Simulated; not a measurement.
# ZnSe (Stilleite) (F-43m): notebook

One crystal, ZnSe (Stilleite), is run at these levels: r2SCAN, PBE, LDA; tasks: band structure.

All numbers are computed with an electronic-structure code; they aren't measurements. Logs are shortened: lines on timing, memory, paths and dates and some standing lists are left out, and cuts for length are marked.

**What was measured.**

“Alloy Disordering Effects on the Thermal Conductivity and Energy Gap Temperature Dependence of Cd1−xZnxSe Ternary Crystals Grown by the Bridgman Method”, 2023, pmc:10253836 reports, for a bulk crystal of ZnSe at 300 K: band gap 2.695 ± 0.003 eV (an exciton energy, a little under the gap).

The runs below are set against these values where they give the same quantity.

### Step 1. The structure

It takes space group F-43m (No. 216, cubic). The conventional cell has a = 5.668 Å, b = 5.668 Å, c = 5.668 Å, α = 90.00°, β = 90.00°, γ = 90.00°. Se (site symmetry -43m) has 4 Zn at 2.45 Å as nearest neighbours. Zn (site symmetry -43m) is surrounded by 4 Se at 2.45 Å.

### Step 2. Band structure, r2SCAN

input.yaml

```yaml
crystal:
  lattice:
    - [0.0, 2.8338, 2.8338]
    - [2.8338, 0.0, 2.8338]
    - [2.8338, 2.8338, 0.0]
  atoms:
    - { symbol: Se, position: [0.75, 0.75, 0.75] }
    - { symbol: Zn, position: [0.0, 0.0, 0.0] }
hamiltonian:
  xc: r2scan
  pseudopotentials: { kind: paw }
kpoints:
  mp_grid: { grid: [8, 8, 8] }
  band_path:
    path:
      - [[0.0, 0.0, 0.0], [0.5, 0.0, 0.5], [0.5, 0.25, 0.75], [0.375, 0.375, 0.75], [0.0, 0.0, 0.0], [0.5, 0.5, 0.5], [0.625, 0.25, 0.625], [0.5, 0.25, 0.75], [0.5, 0.5, 0.5], [0.375, 0.375, 0.75]]
      - [[0.625, 0.25, 0.625], [0.5, 0.0, 0.5]]
    npoints: 14
scf:
  occupations: { method: fermi_dirac, width: 0.05 }
  n_extra_bands: 6
output:
  forces: true
  stress: true
  eigenvalues: true
  fatbands: true
```

Potentials or basis: built-in PAW.

Run with:

```
$ dft run input.yaml --threads 2 --pin off --max-ram 5632MiB --backend cpu --events-out ev --progress --plain --runs-dir out
```

The log of the run:

```text
Warning: RAYON_NUM_THREADS=2 ignored (pool sized by the plan → 2); use --threads N
scf.n_extra_bands = 6 over 14 filled bands (N_el = 28.0): the run solves 20 bands
Engine: dft, x86_64-unknown-linux-gnu
Pseudopotentials: kind: paw
Pseudopotential: Se, paw, valence charge 16, recommended cutoff 500 eV (meta_gga), Se.paw
Pseudopotential: Zn, paw, valence charge 12, recommended cutoff 500 eV (meta_gga), Zn.paw
Functional definition: r2SCAN
  parameter k0 = 0.174
  parameter k1 = 0.065
  parameter a1 = 4.9479
  exchange = r2scan_x(k0 = k0, k1 = k1, a1 = a1)
  correlation = r2scan_c
Crystal: 2 atoms, lattice volume = 45.513 Å³
Basis set: ecut = 500 eV, 1139 PW (Γ), exchange–correlation on 120×120×120 points (64 copies of the dense FFT grid, shifted against one another)
Bands: 20, of which v1, the nominal top of the filled ones, is band 14 counted from 1 (13 counted from 0)
Symmetry: 24 space group operations
Space group: F-43m (ITA 216), of the structure as read, at distance tolerance 3.6e-5 Å
k-points: 29 of 512 (time reversal used)
Non-local potential: Se, projectors of the file, l = 0: 2, l = 1: 2, l = 2: 3, l = 3: 1
Non-local potential: Zn, projectors of the file, l = 0: 2, l = 1: 2, l = 2: 3, l = 3: 1
PAW form: soft (Blöchl's): semilocal exchange-correlation on the pseudo side does not see the compensation charge
PAW frozen core: Se, regenerated for the run's functional (the file was generated under x = pbe(κ = 0.804, μ = 0.2195149727645171), c = pbe(β = 0.06672455060314922))
PAW frozen core: Zn, regenerated for the run's functional (the file was generated under x = pbe(κ = 0.804, μ = 0.2195149727645171), c = pbe(β = 0.06672455060314922))
PAW one-centre angular grid: Se, 590 points (default); XC on 160 Gauss nodes
PAW one-centre angular grid: Zn, 590 points (default); XC on 261 of its mesh's 2673 points in the sphere
Initial density: superposition of atomic densities (neutral atoms: chi_scale 0, normalization atom), corrected by the library's trained network
Initial wavefunctions: pseudopotential atomic-orbital guess
Functional: x = r2scan, c = r2scan; τ floored in thin density (d = 2e-4 eV/Å³)
SCF iter   1: F=—  HF=-8805.502164 eV  |F-HF|=—  |Δ(HF+E_count)|=         —  Δρ=1.41e-2  dr2=4.19e-2  dr2_τ=5.62e-3  ethr=1.77e-3  ⟨swp⟩=5.8  Hψ=3005  notcnv=0  defer=5
preconditioner: auto → none  [insulator: Δε(μ)=1.858 eV  Ē_g=14.503 eV  σ=0.050 eV  W_gap=1.00  n_scr=14 (ndim 8)  ℏωp=23.4 eV  f_vac=0.116  D(μ)=0.00/eV (n_scr^D=0)  ε∞_Penn≈3.6]
SCF iter   2: F=—  HF=-8805.502064 eV  |F-HF|=—  |Δ(HF+E_count)|=   1.00e-4  Δρ=3.26e-3  dr2=5.53e-3  dr2_τ=1.95e-4  ethr=1.50e-4  ⟨swp⟩=2.1  Hψ=1177  notcnv=0  defer=44
SCF iter   3: F=—  HF=-8805.498427 eV  |F-HF|=—  |Δ(HF+E_count)|=   3.64e-3  Δρ=2.68e-3  dr2=1.37e-3  dr2_τ=1.17e-5  ethr=1.97e-5  ⟨swp⟩=2.0  Hψ=898  notcnv=0  defer=44
SCF iter   4: F=—  HF=-8805.498614 eV  |F-HF|=—  |Δ(HF+E_count)|=   1.87e-4  Δρ=5.42e-4  dr2=7.93e-5  dr2_τ=3.90e-6  ethr=4.89e-6  ⟨swp⟩=2.0  Hψ=1034  notcnv=0  defer=44
SCF iter   5: F=—  HF=-8805.498602 eV  |F-HF|=—  |Δ(HF+E_count)|=   1.16e-5  Δρ=4.04e-5  dr2=5.05e-7  dr2_τ=1.69e-8  ethr=2.83e-7  ⟨swp⟩=2.0  Hψ=942  notcnv=0  defer=44
SCF iter   6: F=—  HF=-8805.498602 eV  |F-HF|=—  |Δ(HF+E_count)|=   9.74e-9  Δρ=3.20e-5  dr2=4.03e-7  dr2_τ=5.03e-9  ethr=3.57e-10  ⟨swp⟩=8.8  Hψ=2789  notcnv=0
SCF iter   7: F=-8805.498602 eV  HF=-8805.498602 eV  |F-HF|=4.53e-9  |Δ(HF+E_count)|=   3.40e-8  Δρ=9.38e-6  dr2=3.10e-8  dr2_τ=1.07e-10  ethr=3.57e-10  ⟨swp⟩=4.0  Hψ=2340  notcnv=0
SCF 1 converged in 7 iterations: F = -8805.498602 eV  dr2 = 3.10e-8
NSCF: frozen V_eff on 142 k-points
SCF converged after 7 iterations
Free energy (F): -8805.498602 eV
Harris-Foulkes:  -8805.498602 eV  (|F-HF|=4.53e-9)
Internal energy: -8805.498602 eV  (E = F + TS)
E sigma→0 (E₀):  -8805.498602 eV
Fermi energy:    7.431731 eV
--- Per-component energies (eV) ---
  E_band       = -399.736241
  E_kinetic    = 249.529532
  E_local      = -4397.881623  (includes V_loc(G=0)·N_el)
  E_nonlocal   = 22.952526
  E_hartree    = 2040.491711
  E_xc         = -222.210909
  E_vxc        = -159.257034  (∫ρ·V_xc dr)
  E_paw        = -3775.489373  (= ΣΔE_a)
  E_vpaw       = -204.130973  (= ΣTr[D̂ρ^β])
  E_aug_tail   = -0.000232  (compensation charges beyond the density's cutoff)
  E_vtau       = 8.076016  (kinetic-family band-sum trace: ∫τ·v_τ [+ j·A + Jᵃ·Aᵃ] dr)
  E_ewald      = -2720.942845
  E_core_change = -1.947389  (= ΣΔE_core)
  E_smearing   = -0.000000  (= −TS)
  E_closure    = -0.000000  (closes the sum)
  Σ components = -8805.498602   (vs F -8805.498602, Δ=0.00e0)
--- Forces (eV/Å), atoms counted from 1 ---
  atom   1  Se     0.00000000    -0.00000000     0.00000000
  atom   2  Zn    -0.00000000     0.00000000     0.00000000
  max |Σ_I F_I| component: 1.62e-16 eV/Å
--- Stress (GPa, compression-positive) ---
       -0.075317       0.000000      -0.000000
        0.000000      -0.075317       0.000000
        0.000000       0.000000      -0.075317
  P = ⅓ Tr σ = -0.0753 GPa (-0.753 kbar)
--- Band table (eV; the first three rows and the last of 29) ---
  k-point 0: bands = ["-41.1076", "-41.1076", "-41.1076", "-41.1016", "-41.1016", "-7.2454", "-0.2257", "-0.2257", "-0.2257", "0.1756", "0.1756", "6.4659", "6.4659", "6.4659", "8.3290", "12.7866", "12.7866", "12.7866", "17.0564", "18.5262"]
  k-point 1: bands = ["-41.1075", "-41.1075", "-41.1075", "-41.1016", "-41.1016", "-7.1411", "-0.2165", "-0.2090", "-0.2090", "0.1743", "0.1743", "5.2141", "6.3126", "6.3126", "9.2502", "12.7156", "13.0474", "13.0474", "17.7187", "17.7187"]
  k-point 2: bands = ["-41.1075", "-41.1075", "-41.1075", "-41.1016", "-41.1016", "-6.8702", "-0.1720", "-0.1720", "-0.1543", "0.1759", "0.1759", "3.4323", "5.9827", "5.9827", "9.7370", "13.4260", "13.4260", "13.5518", "17.4845", "17.4845"]
  k-point 28: bands = ["-41.1075", "-41.1074", "-41.1071", "-41.1016", "-41.1014", "-6.1442", "-0.0961", "-0.0031", "0.1420", "0.1420", "0.4795", "1.7541", "3.6456", "3.7610", "12.2993", "12.5399", "14.0579", "14.6820", "19.0290", "20.9881"]
```

Wall time 13 s (2 threads of Intel Xeon at 2.70GHz, shared host); peak memory 0.48 GiB.

What came out:

- Free energy: -8805.4986 eV
- Pressure: -0.1 GPa
- Band gap on the k mesh: 1.86 eV, direct
- Band gap along the path: 1.86 eV, direct

Levels at the corners of the path, in eV from the valence-band top:
| point | band 12 | band 13 | band 14 | band 15 | band 16 | band 17 |
| --- | --- | --- | --- | --- | --- | --- |
| Γ | 0.00 | 0.00 | 0.00 | 1.86 | 6.32 | 6.32 |
| X | -4.79 | -2.23 | -2.23 | 3.34 | 3.88 | 11.49 |
| W | -4.71 | -2.82 | -2.70 | 5.83 | 6.07 | 7.59 |
| K | -4.75 | -3.15 | -1.83 | 3.99 | 6.05 | 9.64 |
| Γ | 0.00 | 0.00 | 0.00 | 1.86 | 6.32 | 6.32 |
| L | -5.30 | -0.88 | -0.88 | 3.05 | 6.87 | 6.87 |
| U | -4.75 | -3.15 | -1.83 | 3.99 | 6.05 | 9.64 |
| W | -4.71 | -2.82 | -2.70 | 5.83 | 6.07 | 7.59 |
| L | -5.30 | -0.88 | -0.88 | 3.05 | 6.87 | 6.87 |
| K | -4.75 | -3.15 | -1.83 | 3.99 | 6.05 | 9.64 |
| U | -4.75 | -3.15 | -1.83 | 3.99 | 6.05 | 9.64 |
| X | -4.79 | -2.23 | -2.23 | 3.34 | 3.88 | 11.49 |

Caveat: the PAW data sets come from PBE, with cores solved anew for the run's functional, which leaves a small shift of forces and pressure.

### Step 3. Band structure, PBE

input.yaml: that of step 2 with these lines changed.

```diff
@@ -9,3 +9,3 @@
 hamiltonian:
-  xc: r2scan
+  xc: pbe
   pseudopotentials: { kind: paw }
@@ -25,2 +25,6 @@
   eigenvalues: true
-  fatbands: true
+  fatbands: false
+  write_density: true
+  write_potential: true
+  elf: true
+  volumetric_format: npy
```

Potentials or basis: built-in PAW.

Run with:

```
$ dft run input.yaml --threads 2 --pin off --max-ram 5632MiB --backend cpu --events-out ev --progress --plain --runs-dir out
```

Run time: 5.8 s. Hardware: 2 threads of Intel Xeon at 2.70GHz, shared host; peak memory 0.37 GiB.

It converged, with:

```yaml
Free_energy: -8789.5263 eV
Pressure: 2.1 GPa
Band_gap_on_the_k_mesh: 1.29 eV, direct
Band_gap_along_the_path: 1.29 eV, direct
```

Levels at the corners of the path, in eV from the valence-band top:
| point | band 11 | band 12 | band 13 | band 14 | band 15 | band 16 | band 17 | band 18 |
| --- | --- | --- | --- | --- | --- | --- | --- | --- |
| Γ | -6.17 | 0.00 | 0.00 | 0.00 | 1.29 | 5.81 | 5.81 | 5.81 |
| X | -5.99 | -4.75 | -2.18 | -2.18 | 2.99 | 3.47 | 10.73 | 11.25 |
| W | -5.87 | -4.68 | -2.76 | -2.66 | 5.48 | 5.55 | 6.97 | 7.71 |
| K | -5.90 | -4.71 | -3.08 | -1.79 | 3.59 | 5.60 | 9.05 | 9.27 |
| Γ | -6.17 | 0.00 | 0.00 | 0.00 | 1.29 | 5.81 | 5.81 | 5.81 |
| L | -6.01 | -5.23 | -0.87 | -0.87 | 2.55 | 6.39 | 6.39 | 8.57 |
| U | -5.90 | -4.71 | -3.08 | -1.79 | 3.59 | 5.60 | 9.05 | 9.27 |
| W | -5.87 | -4.68 | -2.76 | -2.66 | 5.48 | 5.55 | 6.97 | 7.71 |
| L | -6.01 | -5.23 | -0.87 | -0.87 | 2.55 | 6.39 | 6.39 | 8.57 |
| K | -5.90 | -4.71 | -3.08 | -1.79 | 3.59 | 5.60 | 9.05 | 9.27 |
| U | -5.90 | -4.71 | -3.08 | -1.79 | 3.59 | 5.60 | 9.05 | 9.27 |
| X | -5.99 | -4.75 | -2.18 | -2.18 | 2.99 | 3.47 | 10.73 | 11.25 |

### Step 4. Band structure, PBE, spin-orbit coupling, no magnetisation

input.yaml: that of step 3 with these lines changed.

```diff
@@ -10,5 +10,8 @@
   xc: pbe
-  pseudopotentials: { kind: paw }
+  pseudopotentials: { kind: paw_fr }
+magnetization:
+  noncollinear: true
+  spin_orbit: true
 kpoints:
-  mp_grid: { grid: [8, 8, 8] }
+  mp_grid: { grid: [6, 6, 6] }
   band_path:
@@ -26,5 +29 @@
   fatbands: false
-  write_density: true
-  write_potential: true
-  elf: true
-  volumetric_format: npy
```

Run with:

```
$ dft run input.yaml --threads 2 --pin off --max-ram 5632MiB --backend cpu --events-out ev --progress --plain --runs-dir out
```

It took 20 s on 2 threads of Intel Xeon at 2.70GHz, shared host; peak memory 0.55 GiB.

Results (log left out):

* Free energy: -8789.7521 eV
* Pressure: 2.1 GPa
* Band gap on the k mesh: 1.16 eV, direct
* Band gap along the path: 1.16 eV, direct

Levels at the corners of the path, in eV from the valence-band top:
```tsv
point	band 26	band 27	band 28	band 29	band 30	band 31
Γ	0.00	0.00	0.00	1.16	1.16	5.58
X	-2.40	-2.23	-2.23	2.86	2.86	3.34
W	-2.82	-2.77	-2.76	5.26	5.35	5.44
K	-3.16	-1.92	-1.92	3.46	3.46	5.42
Γ	0.00	0.00	0.00	1.16	1.16	5.58
L	-1.11	-0.88	-0.88	2.42	2.42	6.23
U	-3.16	-1.92	-1.92	3.46	3.46	5.42
W	-2.82	-2.77	-2.76	5.26	5.35	5.44
L	-1.11	-0.88	-0.88	2.42	2.42	6.23
K	-3.16	-1.92	-1.92	3.46	3.46	5.42
U	-3.16	-1.92	-1.92	3.46	3.46	5.42
X	-2.40	-2.23	-2.23	2.86	2.86	3.34
```

### Step 5. Band structure, LDA

input.yaml: that of step 4 with these lines changed.

```diff
@@ -9,9 +9,6 @@
 hamiltonian:
-  xc: pbe
-  pseudopotentials: { kind: paw_fr }
-magnetization:
-  noncollinear: true
-  spin_orbit: true
+  xc: lda
+  pseudopotentials: { kind: paw }
 kpoints:
-  mp_grid: { grid: [6, 6, 6] }
+  mp_grid: { grid: [8, 8, 8] }
   band_path:
@@ -28,2 +25,2 @@
   eigenvalues: true
-  fatbands: false
+  fatbands: true
```

Run with:

```
$ dft run input.yaml --threads 2 --pin off --max-ram 5632MiB --backend cpu --events-out ev --progress --plain --runs-dir out
```

It took 7.7 s on 2 threads of Intel Xeon at 2.70GHz, shared host; peak memory 0.36 GiB.

The run converged. Its results:

```
Free energy             : -8630.8239 eV
Pressure                : -3.4 GPa
Band gap on the k mesh  : 1.03 eV, direct
Band gap along the path : 1.03 eV, direct
```

Levels at the corners of the path, in eV from the valence-band top:
```tsv
point	band 11	band 12	band 13	band 14	band 15	band 16	band 17	band 18
Γ	-6.30	0.00	0.00	0.00	1.03	5.72	5.72	5.72
X	-6.12	-4.83	-2.20	-2.20	2.81	3.33	10.49	11.08
W	-6.00	-4.75	-2.80	-2.70	5.35	5.44	6.81	7.57
K	-6.03	-4.78	-3.13	-1.81	3.43	5.47	8.88	9.17
Γ	-6.30	0.00	0.00	0.00	1.03	5.72	5.72	5.72
L	-6.14	-5.29	-0.87	-0.87	2.35	6.30	6.30	8.34
U	-6.03	-4.78	-3.13	-1.81	3.43	5.47	8.88	9.17
W	-6.00	-4.75	-2.80	-2.70	5.35	5.44	6.81	7.57
L	-6.14	-5.29	-0.87	-0.87	2.35	6.30	6.30	8.34
K	-6.03	-4.78	-3.13	-1.81	3.43	5.47	8.88	9.17
U	-6.03	-4.78	-3.13	-1.81	3.43	5.47	8.88	9.17
X	-6.12	-4.83	-2.20	-2.20	2.81	3.33	10.49	11.08
```

Caveat: the PAW data sets come from PBE, with cores solved anew for the run's functional, which leaves a small shift of forces and pressure.

### Step 6. Summary

| level | spin | k mesh | cutoff (eV) | gap on the mesh (eV) | pressure (GPa) |
| --- | --- | --- | --- | --- | --- |
| r2SCAN | off | 8 × 8 × 8 | 500 | 1.86 | -0.1 |
| PBE | off | 8 × 8 × 8 | 420 | 1.29 | 2.1 |
| PBE | SOC, no magnetisation | 6 × 6 × 6 | 420 | 1.16 | 2.1 |
| LDA | off | 8 × 8 × 8 | 420 | 1.03 | -3.4 |

Alike in all rows: task band structure; potentials or basis built-in PAW; cell as given; smearing fermi-dirac 0.05 eV.

On the cell as given the gap runs from 1.03 eV (LDA) to 1.86 eV (r2SCAN). The pressure there spans -3.4 GPa (LDA) to 2.1 GPa (PBE); a positive pressure means that this level wants a larger cell, a negative one a smaller.

Caveats: the PAW data sets come from PBE, with cores solved anew for the run's functional, which leaves a small shift of forces and pressure (some runs).

Total energies depend on the potentials used, so only differences within one code and one set of settings carry meaning.

### Step 7. Against experiment

Step 2. Against the measured gap of ZnSe, 2.695 eV (an exciton energy, a little under the gap; 300 K; “Alloy Disordering Effects on the Thermal Conductivity and Energy Gap Temperature Dependence of Cd1−xZnxSe Ternary Crystals Grown by the Bridgman Method”, 2023, pmc:10253836), the calculated 1.86 eV is off by -0.83 eV. Spin-orbit coupling on Se is left out. The value is that of r2SCAN, without temperature or zero-point motion.

Step 3. Against the measured gap of ZnSe, 2.695 eV (an exciton energy, a little under the gap; 300 K; “Alloy Disordering Effects on the Thermal Conductivity and Energy Gap Temperature Dependence of Cd1−xZnxSe Ternary Crystals Grown by the Bridgman Method”, 2023, pmc:10253836), the calculated 1.29 eV is off by -1.41 eV. So large a miss can be the level of theory's own, or it may mean another phase, state or a wrong row. Spin-orbit coupling on Se is left out. The value is that of PBE, without temperature or zero-point motion. Semilocal functionals fall short of measured gaps as a rule.

Step 4. A measured gap of ZnSe is 2.695 eV (an exciton energy, a little under the gap; 300 K; “Alloy Disordering Effects on the Thermal Conductivity and Energy Gap Temperature Dependence of Cd1−xZnxSe Ternary Crystals Grown by the Bridgman Method”, 2023, pmc:10253836); the calculated 1.16 eV misses it by -1.53 eV. So large a miss can be the level of theory's own, or it may mean another phase, state or a wrong row. The value is that of PBE, without temperature or zero-point motion. Semilocal functionals fall short of measured gaps as a rule.

Step 5. Against the measured gap of ZnSe, 2.695 eV (an exciton energy, a little under the gap; 300 K; “Alloy Disordering Effects on the Thermal Conductivity and Energy Gap Temperature Dependence of Cd1−xZnxSe Ternary Crystals Grown by the Bridgman Method”, 2023, pmc:10253836), the calculated 1.03 eV is off by -1.66 eV. So large a miss can be the level of theory's own, or it may mean another phase, state or a wrong row. Spin-orbit coupling on Se is left out. The value is that of LDA, without temperature or zero-point motion. Semilocal functionals fall short of measured gaps as a rule.
